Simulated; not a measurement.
# NiO2 (single layer cut from the bulk crystal) (one layer): states over the whole Brillouin zone

Is NiO2 (single layer cut from the bulk crystal) (one layer) a metal, and what do its states look like over the zone? Levels and slopes are computed on a dense mesh; the geometry is as given.

Computed with an electronic-structure code (DFT PBE, spin-orbit coupling, plane waves, PAW; levels and slopes on a dense k mesh at the converged density, unless a step's input says otherwise).

**1. The starting structure**

Symmetry: C2/m, No. 12, monoclinic system. The conventional cell has a = 4.875 Å, b = 2.814 Å, c = 15.091 Å, α = 90.00°, β = 90.00°, γ = 90.00°. Ni (site symmetry 2/m) is surrounded by 6 O at 1.92 to 1.95 Å. O (site symmetry m) is surrounded by 3 Ni at 1.92 to 1.95 Å.

Structure file:

```
Ni O
1.0
     2.43770   -1.40705    0.00000
     2.43770    1.40705    0.00000
     0.00000    0.00000   15.09069
Ni O
1 2
Cartesian
  0.0000 0.0000 7.5453
  1.6486 0.0000 8.5907
  3.2268 0.0000 6.5000
```

The structure comes from the Crystallography Open Database and is not relaxed.

**2. Self-consistency and the dense mesh**

Input file input.yaml:

```yaml
crystal:
  lattice:
    - [2.4377, -1.40705, 0.0]
    - [2.4377, 1.40705, 0.0]
    - [0.0, 0.0, 15.09069322]
  atoms:
    - { symbol: Ni, position: [0.0, 0.0, 0.5], spin: 2.0, spin_axis: [0.0, 0.0, 1.0] }
    - { symbol: O, position: [0.33815599, 0.33815599, 0.56927095] }
    - { symbol: O, position: [0.66184401, 0.66184401, 0.43072905] }
basis:
  ecutwfc: 420
kpoints:
  mp_grid: { grid: [30, 30, 1] }
hamiltonian:
  xc: pbe
scf:
  occupations: { method: gaussian, width: 0.05 }
output:
  forces: true
  eigenvalues: true
  eigenstates:
    nscf_kmesh: { grid: [18, 18, 1] }
    top_band: c12
    de_dk: true
    localisation: true
  populations: true
checkpoint:
  write: ck
  compress: false
  write_wavefunctions: false
  write_every: 100000
magnetization:
  noncollinear: true
  spin_orbit: true
```

On the command line:

```
dft run input.yaml --threads 1 --pin off --max-ram 3072MiB --backend cpu --events-out ev --progress --plain --runs-dir out
```

Log:

```text
Warning: RAYON_NUM_THREADS=1 ignored (pool sized by the plan → 1); use --threads N
Engine: dft, x86_64-unknown-linux-gnu
Pseudopotentials: kind: paw_fr
Pseudopotential: Ni, paw_fr, valence charge 18, recommended cutoff 420 eV (normal), Ni.paw#standard-fr
Pseudopotential: O, paw_fr, valence charge 6, recommended cutoff 420 eV (normal), O.paw#standard-fr
Functional definition: PBE
  parameter kappa = 0.804
  parameter beta = 0.06672455060314922
  exchange = pbe_x(kappa = kappa, mu = beta*pi^2/3)
  correlation = pbe_c(beta = beta)
Crystal: 3 atoms, lattice volume = 103.521 Å³
Basis set: ecut = 420 eV, 2043 PW (Γ), exchange–correlation on 40×40×216 points (8 copies of the dense FFT grid, shifted against one another)
Bands: 38, of which v1, the nominal top of the filled ones, is band 30 counted from 1 (29 counted from 0)
Symmetry: 2 space group operations + 2 with time reversal
Magnetic group: BNS 12.62 (UNI 69), of the structure as read, at distance tolerance 4.7e-5 Å
k-points: 241 of 900 (time reversal used)
Projection manifold: j_resolved (fully-relativistic pseudo-atomic orbitals)
Non-local potential: Ni, projectors of the file, l = 0: 3, l = 1: 4, l = 2: 6, l = 3: 2
Non-local potential: O, projectors of the file, l = 0: 2, l = 1: 4, l = 2: 2
PAW form: soft (Blöchl's): semilocal exchange-correlation on the pseudo side does not see the compensation charge
PAW one-centre angular grid: Ni, 590 points (default); XC on 64 Gauss nodes
PAW one-centre angular grid: O, 110 points (default); XC on 64 Gauss nodes
Initial density: superposition of atomic densities (neutral atoms: chi_scale 0, normalization atom)
Starting moments: Σ|m| = 2 μB on 1 of 3 sites
Initial wavefunctions: pseudopotential atomic-orbital guess
Functional: x = pbe(κ = 0.804, μ = 0.2195149727645171), c = pbe(β = 0.06672455060314922)
SCF iter   1: F=—  HF=-6972.500917 eV  |F-HF|=—  |Δ(HF+E_count)|=         —  Δρ=1.22e-1  dr2=1.19e1  dr2_m=3.22e0  ethr=3.10e-3  |M|=4.50e-1 ∫|m|=8.14e-1 μB  |m|>n=1.7e-1 m-floor=1.7e-1 τ_xc=4.3e-16 mc-row=1.7e-1  β_m=0.30  ⟨swp⟩=14.7  Hψ=61574  notcnv=0  defer=3
preconditioner: auto → none  [metal: Δε(μ)=0.018 eV  Ē_g=11.914 eV  σ=0.050 eV  W_gap=0.20  n_scr=10 (ndim 8)  ℏωp=17.1 eV  f_vac=0.683  D(μ)=4.12/eV (n_scr^D=30)  sad-step TF]
SCF iter   2: F=—  HF=-6972.156716 eV  |F-HF|=—  |Δ(HF+E_count)|=   3.44e-1  Δρ=1.13e-1  dr2=5.90e0  dr2_m=3.03e0  ethr=3.10e-3  |M|=4.13e-3 ∫|m|=6.17e-1 μB  |m|>n=1.9e-1 m-floor=2.0e-1 τ_xc=5.6e-3 mc-row=2.0e-1 uncertified=1098  β_m=0.30  ⟨swp⟩=3.5  Hψ=24454  notcnv=0  defer=526
SCF iter   3: F=—  HF=-6971.693982 eV  |F-HF|=—  |Δ(HF+E_count)|=   4.63e-1  Δρ=8.41e-2  dr2=4.43e-1  dr2_m=1.68e0  ethr=3.10e-3  |M|=9.74e-3 ∫|m|=5.31e-1 μB  |m|>n=2.3e-1 m-floor=2.3e-1 τ_xc=4.1e-3 mc-row=2.3e-1 uncertified=2016  β_m=0.30  ⟨swp⟩=3.0  Hψ=19728  notcnv=0  defer=964
SCF iter   4: F=—  HF=-6971.752327 eV  |F-HF|=—  |Δ(HF+E_count)|=   5.83e-2  Δρ=6.30e-2  dr2=4.57e-2  dr2_m=9.41e-1  ethr=1.48e-3  |M|=5.64e-3 ∫|m|=4.60e-1 μB  |m|>n=2.8e-1 m-floor=2.8e-1 τ_xc=3.1e-3 mc-row=2.8e-1 uncertified=4758  β_m=0.30  ⟨swp⟩=2.4  Hψ=12613  notcnv=0  defer=964
SCF iter   5: F=—  HF=-6971.811912 eV  |F-HF|=—  |Δ(HF+E_count)|=   5.96e-2  Δρ=4.79e-2  dr2=2.19e-3  dr2_m=5.43e-1  ethr=1.52e-4  |M|=4.57e-3 ∫|m|=3.95e-1 μB  |m|>n=3.4e-1 m-floor=3.4e-1 τ_xc=3.3e-3 mc-row=3.4e-1 uncertified=4244  β_m=0.30  ⟨swp⟩=2.4  Hψ=15431  notcnv=0  defer=964
SCF iter   6: F=—  HF=-6971.845895 eV  |F-HF|=—  |Δ(HF+E_count)|=   3.40e-2  Δρ=3.69e-2  dr2=1.61e-3  dr2_m=3.23e-1  ethr=7.29e-6  |M|=3.61e-3 ∫|m|=3.38e-1 μB  |m|>n=3.6e-1 m-floor=3.6e-1 τ_xc=2.8e-3 mc-row=3.6e-1 uncertified=3526  β_m=0.30  ⟨swp⟩=2.5  Hψ=18830  notcnv=0  defer=964
SCF iter   7: F=—  HF=-6971.865599 eV  |F-HF|=—  |Δ(HF+E_count)|=   1.97e-2  Δρ=2.87e-2  dr2=5.61e-4  dr2_m=1.96e-1  ethr=5.35e-6  |M|=2.92e-3 ∫|m|=2.89e-1 μB  |m|>n=3.5e-1 m-floor=3.5e-1 τ_xc=2.4e-3 mc-row=3.5e-1 uncertified=3412  β_m=0.30  ⟨swp⟩=2.2  Hψ=15469  notcnv=0  defer=964
Mixer restart at iter 7: flushing history
spin-set hold released at iteration 7 (site moments contracting): the magnetisation degrees of freedom join the quasi-Newton model from the next iteration; the mixer history was flushed
SCF iter   8: F=—  HF=-6971.877897 eV  |F-HF|=—  |Δ(HF+E_count)|=   1.23e-2  Δρ=2.26e-2  dr2=1.23e-3  dr2_m=1.22e-1  ethr=1.87e-6  |M|=2.42e-3 ∫|m|=2.48e-1 μB  |m|>n=3.4e-1 m-floor=3.4e-1 τ_xc=1.7e-3 mc-row=3.4e-1 uncertified=3404  β_m=0.62  ⟨swp⟩=2.1  Hψ=16189  notcnv=0  defer=964
SCF iter   9: F=—  HF=-6972.029051 eV  |F-HF|=—  |Δ(HF+E_count)|=   1.51e-1  Δρ=4.03e-2  dr2=1.34e0  dr2_m=4.75e-3  ethr=1.87e-6  |M|=3.83e-4 ∫|m|=8.99e-2 μB  |m|>n=1.8e-1 m-floor=1.9e-1 τ_xc=1.7e-4 mc-row=1.9e-1 uncertified=5366  β_m=0.31  ⟨swp⟩=4.8  Hψ=29229  notcnv=0  defer=964  recentre
SCF iter  10: F=—  HF=-6971.898996 eV  |F-HF|=—  |Δ(HF+E_count)|=   1.30e-1  Δρ=5.39e-3  dr2=3.32e-4  dr2_m=6.91e-3  ethr=1.87e-6  |M|=7.38e-4 ∫|m|=1.06e-1 μB  |m|>n=2.1e-1 m-floor=2.1e-1 τ_xc=2.3e-4 mc-row=2.1e-1 uncertified=4596  β_m=0.69  ⟨swp⟩=5.2  Hψ=30307  notcnv=0  defer=964
SCF iter  11: F=—  HF=-6971.901779 eV  |F-HF|=—  |Δ(HF+E_count)|=   2.78e-3  Δρ=1.89e-3  dr2=1.55e-4  dr2_m=8.47e-4  ethr=1.11e-6  |M|=1.70e-4 ∫|m|=4.63e-2 μB  |m|>n=2.3e-1 m-floor=2.3e-1 τ_xc=1.1e-4 mc-row=2.3e-1 uncertified=4148  β_m=0.85  ⟨swp⟩=2.1  Hψ=17222  notcnv=0  defer=964
SCF iter  12: F=—  HF=-6971.902471 eV  |F-HF|=—  |Δ(HF+E_count)|=   6.92e-4  Δρ=1.34e-4  dr2=1.44e-5  dr2_m=3.44e-6  ethr=5.17e-7  |M|=1.07e-4 ∫|m|=2.02e-3 μB  |m|>n=1.9e-4 m-floor=1.9e-4 τ_xc=3.8e-6 mc-row=1.9e-4 uncertified=8766  β_m=0.92  ⟨swp⟩=3.1  Hψ=19875  notcnv=0  defer=964
SCF iter  13: F=—  HF=-6971.902465 eV  |F-HF|=—  |Δ(HF+E_count)|=   5.57e-6  Δρ=8.90e-5  dr2=4.87e-6  dr2_m=3.58e-7  ethr=4.79e-8  |M|=5.18e-5 ∫|m|=6.03e-4 μB  |m|>n=0.0e0 m-floor=0.0e0 τ_xc=5.1e-7 mc-row=0.0e0 uncertified=9292  β_m=0.78  ⟨swp⟩=2.9  Hψ=15274  notcnv=0  defer=964
SCF iter  14: F=—  HF=-6971.902464 eV  |F-HF|=—  |Δ(HF+E_count)|=   1.60e-6  Δρ=1.95e-5  dr2=2.02e-7  dr2_m=9.36e-8  ethr=1.62e-8  |M|=3.41e-5 ∫|m|=2.91e-4 μB  |m|>n=0.0e0 m-floor=0.0e0 τ_xc=6.1e-7 mc-row=0.0e0 uncertified=410  β_m=0.84  ⟨swp⟩=2.4  Hψ=16072  notcnv=0  defer=964
SCF iter  15: F=—  HF=-6971.902521 eV  |F-HF|=—  |Δ(HF+E_count)|=   5.70e-5  Δρ=4.02e-6  dr2=2.97e-8  dr2_m=9.26e-9  ethr=6.72e-10  |M|=1.30e-5 ∫|m|=9.07e-5 μB  |m|>n=0.0e0 m-floor=0.0e0 τ_xc=8.1e-8 mc-row=0.0e0  β_m=0.82  ⟨swp⟩=2.9  Hψ=17506  notcnv=0  defer=964
SCF iter  16: F=—  HF=-6971.902521 eV  |F-HF|=—  |Δ(HF+E_count)|=   2.18e-9  Δρ=1.63e-6  dr2=2.68e-9  dr2_m=1.67e-9  ethr=9.89e-11  |M|=5.61e-6 ∫|m|=3.79e-5 μB  |m|>n=0.0e0 m-floor=0.0e0 τ_xc=1.3e-7 mc-row=0.0e0  β_m=0.85  ⟨swp⟩=3.0  Hψ=18125  notcnv=0  defer=964
SCF iter  17: F=—  HF=-6971.902521 eV  |F-HF|=—  |Δ(HF+E_count)|=   1.99e-9  Δρ=1.91e-6  dr2=2.84e-9  dr2_m=1.31e-10  ethr=8.92e-12  |M|=1.63e-6 ∫|m|=1.03e-5 μB  |m|>n=0.0e0 m-floor=0.0e0 τ_xc=2.2e-8 mc-row=0.0e0  β_m=0.80  ⟨swp⟩=2.6  Hψ=15869  notcnv=0  defer=964
SCF iter  18: F=—  HF=-6971.902521 eV  |F-HF|=—  |Δ(HF+E_count)|=  4.73e-11  Δρ=1.21e-7  dr2=1.51e-12  dr2_m=8.09e-12  ethr=8.92e-12  |M|=3.50e-7 ∫|m|=2.95e-6 μB  |m|>n=0.0e0 m-floor=0.0e0 τ_xc=4.2e-9 mc-row=0.0e0  β_m=0.90  ⟨swp⟩=1.0  Hψ=8284  notcnv=0  defer=964
SCF iter  19: F=—  HF=-6971.902521 eV  |F-HF|=—  |Δ(HF+E_count)|=  1.07e-10  Δρ=1.13e-7  dr2=1.06e-11  dr2_m=5.31e-13  ethr=1.00e-12  |M|=8.01e-8 ∫|m|=6.36e-7 μB  |m|>n=0.0e0 m-floor=0.0e0 τ_xc=1.2e-10 mc-row=0.0e0  β_m=0.91  ⟨swp⟩=16.2  Hψ=65357  notcnv=0
SCF iter  20: F=-6971.902521 eV  HF=-6971.902521 eV  |F-HF|=3.64e-12  |Δ(HF+E_count)|=  1.82e-12  Δρ=5.26e-8  dr2=2.34e-12  dr2_m=7.05e-14  ethr=1.00e-12  |M|=1.61e-8 ∫|m|=2.92e-7 μB  |m|>n=0.0e0 m-floor=0.0e0 τ_xc=3.9e-13 mc-row=0.0e0  ⟨swp⟩=5.0  Hψ=42292  notcnv=0
WARN: the starting moments were not kept: the SCF closed with an absolute magnetisation of 2.9e-7 μB, where they sum to 2 μB in size (1 site). That is at most 0.1 of that sum. Measured as dr2_m measures the in/out step, that magnetisation stands 7.6e-14 eV from none, at or under the dr2_threshold of 1.0e-11 eV: it is no larger than a step whose dr2_m would equal this threshold. The system may hold no moment; this SCF shows only that its start led to no more than that. To try another start: raise the starting moments (crystal.atoms[].spin, magnetization.per_species, magnetization.initial_magnetization, or on a non-collinear deck that types none of these the spinor_matrix: blocks that start its atoms; where the total moment is fixed, keep their sum and leave initial_magnetization as it is; typed ones take the place of any that the run laid by itself, positive ones on a crystal's lanthanoids without a Hubbard term where scf.initial_density.shell_occupations: [] is typed) or, if the notice of its spin-set hold's release reads "site moments contracting" or "site moments show no strong build", lengthen the hold (scf.mixing.spin_hold: { on: { confirm: 4 } }). Each may lead to a state that holds a moment. A second SCF, from the converged charge density, with the starting moments and any scf.initial_density.shell_occupations laid on it anew, would have followed, and was not run: the deck does not ask for one (magnetization.retry_lost_moments is false, the default). To let it run, set magnetization.retry_lost_moments: true and run the deck again, where that key's refused combinations let it; where memory then withholds it, that run's warning says so.
SCF 1 converged in 20 iterations: F = -6971.902521 eV  dr2 = 2.34e-12
NSCF: frozen V_eff on 91 k-points
SCF converged after 20 iterations
Magnetization: |M| = 0.0000 μB,  M = (-0.0000, +0.0000, -0.0000) μB
Absolute magnetization: 0.0000 μB (∫|m|, with the PAW one-centre terms)
  site 0: m = (+0.0000, +0.0000, -0.0000) μB, |m| = 0.0000 μB  (R = 0.79 Å)
  site 1: m = (-0.0000, +0.0000, +0.0000) μB, |m| = 0.0000 μB  (R = 0.79 Å)
  site 2: m = (-0.0000, -0.0000, +0.0000) μB, |m| = 0.0000 μB  (R = 0.79 Å)
Free energy (F): -6971.902521 eV
Harris-Foulkes:  -6971.902521 eV  (|F-HF|=3.64e-12)
Internal energy: -6971.902521 eV  (E = F + TS)
E sigma→0 (E₀):  -6971.902521 eV
Fermi energy:    -3.149496 eV
--- Per-component energies (eV) ---
  E_band       = -819.106205
  E_kinetic    = 619.008071
  E_local      = -24674.171367  (includes V_loc(G=0)·N_el)
  E_nonlocal   = 722.603614
  E_hartree    = 11692.134785
  E_xc         = -229.559796
  E_vxc        = -293.868610  (∫ρ·V_xc dr)
  E_paw        = -1934.884965  (= ΣΔE_a)
  E_vpaw       = -576.952648  (= ΣTr[D̂ρ^β])
  E_aug_tail   = 0.005007  (compensation charges beyond the density's cutoff)
  E_ewald      = 6832.962130
  E_smearing   = -0.000000  (= −TS)
  E_closure    = -0.000000  (closes the sum)
  Σ components = -6971.902521   (vs F -6971.902521, Δ=0.00e0)
--- Forces (eV/Å), atoms counted from 1 ---
  atom   1  Ni     0.00000000     0.00000000     0.00000000
  atom   2  O     -0.21605998    -0.00000000    -1.62759008
  atom   3  O      0.21605998     0.00000000     1.62759008
  max |Σ_I F_I| component: 2.78e-17 eV/Å
--- Band table (eV; the first three rows and the last of 241) ---
  k-point 0: bands = ["-107.5347", "-107.5347", "-69.3668", "-69.3668", "-67.1986", "-67.1986", "-67.1175", "-67.1175", "-22.3586", "-22.3586", "-20.6713", "-20.6713", "-8.6719", "-8.6719", "-8.1946", "-8.1946", "-8.1035", "-8.1035", "-5.4609", "-5.4609", "-5.4146", "-5.4146", "-4.8386", "-4.8386", "-4.3674", "-4.3674", "-4.2785", "-4.2785", "-4.0050", "-4.0050", "-1.6290", "-1.6290", "-1.4970", "-1.4970", "3.5306", "3.5306", "4.4261", "4.4261"]
  k-point 1: bands = ["-107.5346", "-107.5346", "-69.3669", "-69.3669", "-67.1989", "-67.1989", "-67.1175", "-67.1175", "-22.3453", "-22.3453", "-20.6694", "-20.6694", "-8.6564", "-8.6564", "-8.2026", "-8.2026", "-8.1013", "-8.1013", "-5.4936", "-5.4936", "-5.4458", "-5.4458", "-4.8145", "-4.8145", "-4.4191", "-4.4191", "-4.2732", "-4.2732", "-3.9611", "-3.9611", "-1.6457", "-1.6457", "-1.5252", "-1.5252", "3.5742", "3.5742", "4.4539", "4.4539"]
  k-point 2: bands = ["-107.5345", "-107.5345", "-69.3674", "-69.3674", "-67.1999", "-67.1999", "-67.1176", "-67.1176", "-22.3059", "-22.3059", "-20.6639", "-20.6639", "-8.6100", "-8.6100", "-8.2319", "-8.2319", "-8.0870", "-8.0870", "-5.5992", "-5.5992", "-5.5280", "-5.5280", "-4.7479", "-4.7479", "-4.5423", "-4.5423", "-4.2275", "-4.2275", "-3.8875", "-3.8875", "-1.7121", "-1.7121", "-1.5874", "-1.5874", "3.7014", "3.7014", "4.5363", "4.5363"]
  k-point 240: bands = ["-107.5307", "-107.5307", "-69.3820", "-69.3820", "-67.2263", "-67.2263", "-67.1228", "-67.1228", "-20.7540", "-20.7540", "-20.7085", "-20.7085", "-9.4814", "-9.4814", "-7.8535", "-7.8535", "-7.8366", "-7.8366", "-7.1805", "-7.1805", "-5.6638", "-5.6638", "-5.2746", "-5.2746", "-5.1254", "-5.1254", "-4.9968", "-4.9968", "-4.3919", "-4.3919", "-2.0306", "-2.0306", "-1.5978", "-1.5978", "8.0465", "8.0465", "8.7572", "8.7572"]
--- Löwdin populations: 3 sites ---
  site symbol       q [e]
     0     Ni     16.7532
     1      O      6.5627
     2      O      6.5627
  spilling = 0.004049 (of n_electrons = 30.000000)
```

Run time: 6.2 min. Hardware: 1 thread of Intel Xeon 6975P-C (Granite Rapids), shared host; peak memory 1.6 GiB.

The time includes the short passes below, which read the saved density.

**3. What the table of eigenstates holds**

Levels at named points, in eV from the valence-band top, on the 18×18×1 mesh:

```tsv
band	Γ	V	lowest	highest
26	-0.60	-1.40	-1.40	-0.60
25	-0.60	-1.40	-1.40	-0.60
28	-0.51	-1.23	-1.23	-0.21
27	-0.51	-1.23	-1.23	-0.21
30	-0.23	-0.66	-0.66	0.00
29	-0.23	-0.66	-0.66	0.00
31	2.14	1.79	1.26	2.14
32	2.14	1.79	1.26	2.14
33	2.27	2.08	1.62	2.27
34	2.27	2.08	1.62	2.27
```

**4. Curvature at the band extrema**

A second pass solves small stars of points around each extremum from the saved density; its log was not kept.

Input file input.yaml:

```yaml
crystal:
  lattice:
    - [2.4377, -1.40705, 0.0]
    - [2.4377, 1.40705, 0.0]
    - [0.0, 0.0, 15.09069322]
  atoms:
    - { symbol: Ni, position: [0.0, 0.0, 0.5], spin: 2.0, spin_axis: [0.0, 0.0, 1.0] }
    - { symbol: O, position: [0.33815599, 0.33815599, 0.56927095] }
    - { symbol: O, position: [0.66184401, 0.66184401, 0.43072905] }
basis:
  ecutwfc: 420
kpoints:
  mp_grid: { grid: [30, 30, 1] }
hamiltonian:
  xc: pbe
scf:
  occupations: { method: gaussian, width: 0.05 }
checkpoint:
  read: start.run
  post_process_only: true
magnetization:
  noncollinear: true
  spin_orbit: true
output:
  eigenstates:
    kpoints:
      - [0.1576631, 0.1584318, 0.0]
      - [0.1623187, 0.1630875, 0.0]
      - [0.1530074, 0.1537762, 0.0]
      - [0.1549758, 0.1611191, 0.0]
      - [0.1603503, 0.1557446, 0.0]
      - [0.0694444, -0.1111111, 0.0]
      - [0.0741001, -0.1064554, 0.0]
      - [0.0647888, -0.1157668, 0.0]
      - [0.0667572, -0.1084238, 0.0]
      - [0.0721317, -0.1137984, 0.0]
      - [0.1963627, -0.1963627, 0.0]
      - [0.2010184, -0.1917071, 0.0]
      - [0.1917071, -0.2010184, 0.0]
      - [0.1936755, -0.1936755, 0.0]
      - [0.19905, -0.19905, 0.0]
      - [0.1945578, 0.3915999, 0.0]
      - [0.1992134, 0.3962556, 0.0]
      - [0.1899021, 0.3869442, 0.0]
      - [0.1918705, 0.3942872, 0.0]
      - [0.197245, 0.3889126, 0.0]
      - [0.247045, 0.247045, 0.0]
      - [0.2517006, 0.2517006, 0.0]
      - [0.2423893, 0.2423893, 0.0]
      - [0.2443577, 0.2497322, 0.0]
      - [0.2497322, 0.2443577, 0.0]
      - [0.0012054, 0.2509231, 0.0]
      - [0.0058611, 0.2555787, 0.0]
      - [-0.0034503, 0.2462674, 0.0]
      - [-0.0014819, 0.2536103, 0.0]
      - [0.0038927, 0.2482358, 0.0]
      - [0.2546852, -0.2546852, 0.0]
      - [0.2593408, -0.2500295, 0.0]
      - [0.2500295, -0.2593408, 0.0]
      - [0.2519979, -0.2519979, 0.0]
      - [0.2573724, -0.2573724, 0.0]
      - [0.2577278, 0.5066102, 0.0]
      - [0.2623835, 0.5112658, 0.0]
      - [0.2530721, 0.5019545, 0.0]
      - [0.2550405, 0.5092974, 0.0]
      - [0.2604151, 0.5039229, 0.0]
    top_band: c12
    de_dk: true
```

Valence band: two equivalent maxima on the Y₂–Γ line, nearly flat in one direction, with mass 1.79 mₑ across; two equivalent maxima on the Γ–C line, 0.10 eV below the edge, principal masses 1.40 and 3.12 mₑ; four equivalent maxima away from the named points and lines, 0.15 eV below the edge, principal masses 1.65 and 4.02 mₑ.

Conduction band: two equivalent minima on the Y₂–Γ line, principal masses 0.73 and 1.85 mₑ; four equivalent minima on the Γ–V₂ line, 0.07 eV above the edge, principal masses 0.75 and 1.71 mₑ; two equivalent minima on the Γ–C line, 0.23 eV above the edge, principal masses 1.18 and 4.88 mₑ; four equivalent minima away from the named points and lines, 0.30 eV above the edge, principal masses 1.27 and 7.93 mₑ.

**5. Summary of results**

| quantity | value |
| --- | --- |
| gap | 1.23 eV, indirect |
| valence top | two equivalent maxima on the Y₂–Γ line, nearly flat in one direction, with mass 1.79 mₑ across |
| conduction bottom | two equivalent minima on the Y₂–Γ line, principal masses 0.73 and 1.85 mₑ |

What this shows: The gap is indirect, 1.23 eV at this level of theory (semilocal functionals give gaps that are too small). Forces reach 1.6 eV/Å in this unrelaxed cell, so it is far from equilibrium and the bands are not those of the real compound.
